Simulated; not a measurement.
# InAs (P6_3mc): settings compared, part 2 of 2

## 3. Single point, PBE

input.yaml reads:

```yaml
crystal:
  lattice:
    - [4.3113997005, 0.0, 0.0]
    - [-2.1556998503, 3.7337816665, 0.0]
    - [0.0, 0.0, 7.08878558]
  atoms:
    - { symbol: In, position: [0.3333333333, 0.6666666667, 0.00058814] }
    - { symbol: In, position: [0.6666666667, 0.3333333333, 0.50058814] }
    - { symbol: As, position: [0.3333333333, 0.6666666667, 0.37491186] }
    - { symbol: As, position: [0.6666666667, 0.3333333333, 0.87491186] }
hamiltonian:
  xc: pbe
  pseudopotentials: { kind: paw }
kpoints:
  mp_grid: { grid: [7, 7, 4] }
scf:
  occupations: { method: gaussian, width: 0.011 }
output:
  forces: true
  stress: true
  eigenvalues: true
```

Potentials or basis: built-in PAW.

The run is started by

```console
$ dft run input.yaml --threads 2 --pin off --max-ram 5632MiB --backend cpu --events-out ev --progress --plain --runs-dir out
```

The log of the run:

```text
Warning: RAYON_NUM_THREADS=2 ignored (pool sized by the plan → 2); use --threads N
Engine: dft, x86_64-unknown-linux-gnu
Pseudopotentials: kind: paw
Pseudopotential: In, paw, valence charge 13, recommended cutoff 420 eV (normal), In.paw
Pseudopotential: As, paw, valence charge 15, recommended cutoff 420 eV (normal), As.paw
Functional definition: PBE
  parameter kappa = 0.804
  parameter beta = 0.06672455060314922
  exchange = pbe_x(kappa = kappa, mu = beta*pi^2/3)
  correlation = pbe_c(beta = beta)
Crystal: 4 atoms, lattice volume = 114.114 Å³
Basis set: ecut = 420 eV, 2237 PW (Γ), exchange–correlation on 60×60×96 points (8 copies of the dense FFT grid, shifted against one another)
Bands: 34, of which v1, the nominal top of the filled ones, is band 28 counted from 1 (27 counted from 0)
Symmetry: 12 space group operations
Space group: P63mc (ITA 186), of the structure as read, at distance tolerance 4.9e-5 Å
k-points: 24 of 196 (time reversal used)
Non-local potential: In, projectors of the file, l = 0: 2, l = 1: 2, l = 2: 2, l = 3: 2
Non-local potential: As, projectors of the file, l = 0: 2, l = 1: 2, l = 2: 3, l = 3: 1
[... 31 lines left out ...]
  E_vpaw       = -144.740893  (= ΣTr[D̂ρ^β])
  E_aug_tail   = 0.000069  (compensation charges beyond the density's cutoff)
  E_ewald      = -4986.557501
  E_smearing   = -0.000063  (= −TS)
  E_closure    = 0.000000  (closes the sum)
  Σ components = -20908.871853   (vs F -20908.871853, Δ=0.00e0)
--- Forces (eV/Å), atoms counted from 1 ---
  atom   1  In    -0.00000000    -0.00000000     0.01020853
  atom   2  In     0.00000000     0.00000000     0.01020853
  atom   3  As     0.00000000     0.00000000    -0.01020719
  atom   4  As     0.00000000     0.00000000    -0.01020719
  max |Σ_I F_I| component: 2.67e-6 eV/Å
--- Stress (GPa, compression-positive) ---
        1.983518      -0.000000       0.000000
       -0.000000       1.983518       0.000000
        0.000000       0.000000       1.911099
  P = ⅓ Tr σ = 1.9594 GPa (19.594 kbar)
--- Band table (eV; the first three rows and the last of 24) ---
  k-point 0: bands = ["-27.4945", "-27.4944", "-27.4925", "-27.4925", "-27.4925", "-27.4925", "-27.4859", "-27.4859", "-27.4856", "-27.4856", "-7.0054", "-6.8963", "-6.8925", "-6.8925", "-6.8745", "-6.8745", "-6.7942", "-6.7942", "-6.7739", "-6.7739", "-4.2367", "-2.8659", "1.8265", "6.4788", "6.4788", "7.1338", "7.3885", "7.4829", "7.4829", "8.1571", "11.2319", "11.2319", "11.5209", "12.7612"]
  k-point 1: bands = ["-27.4945", "-27.4945", "-27.4925", "-27.4925", "-27.4925", "-27.4925", "-27.4858", "-27.4858", "-27.4856", "-27.4856", "-6.9901", "-6.9131", "-6.8904", "-6.8904", "-6.8776", "-6.8776", "-6.7907", "-6.7907", "-6.7764", "-6.7764", "-4.0860", "-3.1440", "2.3961", "5.4862", "6.6017", "6.6017", "7.3040", "7.3040", "8.3126", "8.6230", "11.4007", "11.4074", "11.4074", "12.4465"]
  k-point 2: bands = ["-27.4945", "-27.4945", "-27.4925", "-27.4925", "-27.4925", "-27.4925", "-27.4857", "-27.4857", "-27.4857", "-27.4857", "-6.9524", "-6.9524", "-6.8845", "-6.8845", "-6.8845", "-6.8845", "-6.7831", "-6.7831", "-6.7831", "-6.7831", "-3.6718", "-3.6718", "3.7675", "3.7675", "6.9261", "6.9261", "6.9261", "6.9261", "8.6927", "8.6927", "11.8674", "11.8674", "11.8674", "11.8674"]
  k-point 23: bands = ["-27.4943", "-27.4943", "-27.4925", "-27.4925", "-27.4924", "-27.4924", "-27.4857", "-27.4857", "-27.4856", "-27.4856", "-7.0289", "-7.0289", "-6.8529", "-6.8529", "-6.8482", "-6.8482", "-6.7912", "-6.7912", "-6.7821", "-6.7821", "-2.5112", "-2.5112", "1.8918", "1.8918", "4.5432", "4.5432", "6.0018", "6.0018", "9.6101", "9.6101", "12.0672", "12.0672", "12.7266", "12.7266"]
```

It took 6.7 s on 2 threads of Intel Xeon at 2.50GHz (Skylake/Cascade Lake), shared host; peak memory 0.41 GiB.

What came out:

```yaml
Free_energy: -20908.8719 eV
Pressure: 2.0 GPa
Largest_force: 0.010 eV/Å
Band_gap_on_the_k_mesh: none (metal or under the smearing width)
```

Forces on the atoms (eV/Å):
```
In   0.000  0.000  0.010
In   0.000  0.000  0.010
As   0.000  0.000 -0.010
As   0.000  0.000 -0.010
```

Caveat: this crystal is a semiconductor, whose small gap the functional closes, so the metal is an error of the method.

## 4. Relaxation of cell and atoms, PBE

Changes to input.yaml since step 3:

```diff
@@ -16,3 +16,3 @@
 scf:
-  occupations: { method: gaussian, width: 0.011 }
+  occupations: { method: fermi_dirac, width: 0.05 }
 output:
@@ -20,2 +20,9 @@
   stress: true
-  eigenvalues: true
+  write_density: true
+  write_potential: true
+  elf: true
+  volumetric_format: npy
+relax:
+  f_tol: 0.01
+  max_steps: 40
+  cell: { stress_tol: 0.05 }
```

Potentials or basis: built-in PAW.

The run is started by

```console
$ dft run input.yaml --threads 2 --pin off --max-ram 5632MiB --backend cpu --events-out ev --progress --plain --runs-dir out
```

The log of the run:

```text
Warning: RAYON_NUM_THREADS=2 ignored (pool sized by the plan → 2); use --threads N
[... 9 set-up lines as earlier in the session ...]
Crystal: 4 atoms, lattice volume = 114.114 Å³
Basis set: ecut = 420 eV, 2237 PW (Γ), exchange–correlation on 60×60×96 points (8 copies of the dense FFT grid, shifted against one another)
Bands: 34, of which v1, the nominal top of the filled ones, is band 28 counted from 1 (27 counted from 0)
[... 1 set-up line as earlier in the session ...]
[... 95 lines left out ...]
  atom   3  As     0.00000000     0.00000000     0.00289241
  atom   4  As    -0.00000000    -0.00000000     0.00289241
  max |Σ_I F_I| component: 1.47e-7 eV/Å
--- Stress (GPa, compression-positive) ---
       -0.000844      -0.000000      -0.000000
       -0.000000      -0.000844       0.000000
       -0.000000       0.000000      -0.006013
  P = ⅓ Tr σ = -0.0026 GPa (-0.026 kbar)
--- Band table (eV; the first three rows and the last of 24) ---
  k-point 0: bands = ["-27.9297", "-27.9296", "-27.9277", "-27.9277", "-27.9276", "-27.9276", "-27.9219", "-27.9219", "-27.9217", "-27.9217", "-7.3981", "-7.3047", "-7.3011", "-7.3011", "-7.2854", "-7.2854", "-7.2147", "-7.2147", "-7.1968", "-7.1968", "-4.4840", "-3.2173", "1.5309", "6.0572", "6.0572", "6.4774", "6.9174", "7.0101", "7.0101", "7.6137", "10.7410", "10.7410", "11.0277", "12.2219"]
  k-point 1: bands = ["-27.9297", "-27.9296", "-27.9277", "-27.9277", "-27.9276", "-27.9276", "-27.9219", "-27.9219", "-27.9218", "-27.9218", "-7.3849", "-7.3189", "-7.2993", "-7.2993", "-7.2881", "-7.2881", "-7.2117", "-7.2117", "-7.1990", "-7.1990", "-4.3431", "-3.4700", "2.0629", "4.9891", "6.1742", "6.1742", "6.8411", "6.8411", "7.7654", "8.0238", "10.8946", "10.9126", "10.9126", "11.9208"]
  k-point 2: bands = ["-27.9296", "-27.9296", "-27.9276", "-27.9276", "-27.9276", "-27.9276", "-27.9218", "-27.9218", "-27.9218", "-27.9218", "-7.3524", "-7.3524", "-7.2941", "-7.2941", "-7.2941", "-7.2941", "-7.2050", "-7.2050", "-7.2050", "-7.2050", "-3.9570", "-3.9570", "3.3574", "3.3574", "6.4827", "6.4827", "6.4827", "6.4827", "8.1261", "8.1261", "11.3610", "11.3610", "11.3610", "11.3610"]
  k-point 23: bands = ["-27.9295", "-27.9295", "-27.9277", "-27.9277", "-27.9276", "-27.9276", "-27.9218", "-27.9218", "-27.9217", "-27.9217", "-7.4191", "-7.4191", "-7.2667", "-7.2667", "-7.2625", "-7.2625", "-7.2117", "-7.2117", "-7.2038", "-7.2038", "-2.8925", "-2.8925", "1.5656", "1.5656", "4.2273", "4.2273", "5.6092", "5.6092", "9.0800", "9.0800", "11.5660", "11.5660", "12.1647", "12.1647"]
--- Relaxed structure (4 steps of the walk, 4 accepted, 1 SCFs on fresh bases) ---
  F+E_penalty+E_count = -20908.89809952 eV   max|allowed force component| = 2.892e-3 eV/Å   (the final SCF, on the basis selected at the relaxed cell)
  cell:  # Å, volume = 118.4346 Å³
    - [4.366331832216546, 2.923529141391647e-11, 0.0]
    - [-2.1831659161335915, 3.781354288037564, 0.0]
    - [0.0, 0.0, 7.173226958575817]
  atoms:
    - { symbol: In, position: [0.3333333333333332, 0.6666666666666666, 0.0005549664921017665] }
    - { symbol: In, position: [0.6666666666666667, 0.33333333333333337, 0.5005549664921017] }
    - { symbol: As, position: [0.3333333333333332, 0.6666666666666666, 0.3749450335078983] }
    - { symbol: As, position: [0.6666666666666667, 0.33333333333333337, 0.8749450335078981] }
```

Wall time 34 s (2 threads of Intel Xeon at 2.50GHz (Skylake/Cascade Lake), shared host); peak memory 0.44 GiB.

What came out:

| Quantity | Value |
| --- | --- |
| Free energy | -20908.8981 eV |
| Relaxed volume | 29.61 Å³/atom |
| Relaxed cell | a = 4.366 Å, b = 4.366 Å, c = 7.173 Å, α = 90.00°, β = 90.00°, γ = 120.00° |
| Space group after relaxing (to 0.05 Å) | P6_3mc (No. 186) |
| Energy gained by relaxing | 6.4 meV/atom |
| Ionic steps | 5 |
| Pressure after relaxing | 0.0 GPa |
| Band gap on the k mesh | none (metal or under the smearing width) |

Forces in eV/Å, atoms in the order of the input:
```
In   0.000  0.000 -0.003
In   0.000  0.000 -0.003
As   0.000  0.000  0.003
As   0.000  0.000  0.003
```

The path:
```csv
step,energy change (eV),largest force (eV/Å),volume (Å³)
1,0.0000,0.0086,114.11
2,-0.0196,0.0034,120.38
3,-0.0246,0.0016,118.57
4,-0.0246,0.0029,118.43
5,-0.0255,0.0029,118.43
```

Final structure:
```xyz
4
Lattice="4.3663 0.0000 0.0000 -2.1832 3.7814 0.0000 0.0000 0.0000 7.1732" Properties=species:S:1:pos:R:3 pbc="T T T"
In    0.0000    2.5209    0.0040
In    2.1832    1.2605    3.5906
As    0.0000    2.5209    2.6896
As    2.1832    1.2605    6.2762
```

Caveat: the plane-wave basis is chosen anew once the cell has moved, so the energies of steps on either side of that aren't comparable; this crystal is a semiconductor, whose small gap the functional closes, so the metal is an error of the method.

## 5. The runs side by side

```tsv
task	level	cell	smearing	gap on the mesh (eV)	pressure (GPa)	relaxed volume (Å³/atom)
relaxation of cell and atoms	PBEsol	relaxed	fermi-dirac 0.05 eV	-	0.0	28.20
single point	PBE	as given	gaussian 0.011 eV	none	2.0	-
relaxation of cell and atoms	PBE	relaxed	fermi-dirac 0.05 eV	none	0.0	29.61
```

Alike in all rows: potentials or basis built-in PAW; no spin polarisation; k mesh 7 × 7 × 4; cutoff (eV) 420.

Caveats: the plane-wave basis is chosen anew once the cell has moved, so the energies of steps on either side of that aren't comparable (some runs); this crystal is a semiconductor, whose small gap the functional closes, so the metal is an error of the method (some runs); the PAW data sets come from PBE, with cores solved anew for the run's functional, which leaves a small shift of forces and pressure (some runs).

Absolute energies hang on the potentials; compare differences alone.
